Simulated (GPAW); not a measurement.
## ScF3: equation of state with PBE

Crystal: ScF3.

```
Sc F
1.0
     4.01245    0.00000    0.00000
     0.00000    4.01245    0.00000
     0.00000    0.00000    4.01245
Sc F
1 3
Direct
  0.00000 0.00000 0.00000
  0.00000 0.00000 0.50000
  0.00000 0.50000 0.00000
  0.50000 0.00000 0.00000
```

* Program: GPAW 26.7.0
* Task: equation of state
* Functional: PBE
* Potentials or basis: GPAW PAW data sets (gpaw-data 1.2.1), newer versions
* Cutoff: 800 eV
* Basis: pw
* k mesh: 6 × 6 × 6
* Occupations: fermi-dirac, width 0.05 eV
* Spin: no spin polarisation
* Maxiter: 150
* Eos scales: [0.94, 0.96, 0.98, 1.0, 1.02, 1.04, 1.06]
* Data set: F v2

The equilibrium volume is 16.75 Å³/atom and the bulk modulus is 91 GPa. The pressure derivative of the bulk modulus is 4.3.

Energy against volume, from the lowest point:
```
volume (Å³/atom)  energy (meV/atom)
          15.181              49.32
          15.504              29.97
          15.827              15.82
          16.150               6.42
          16.473               1.33
          16.796               0.00
          17.119               2.21
```

Wall time 3.1 min on 1 thread of Intel(R) Xeon(R) Platinum 8488C (Sapphire Rapids), with other jobs on the host, peak memory 0.36 GiB.

PBE usually gives volumes a little too large and moduli too small. Zero-point motion and thermal expansion aren't in these numbers.
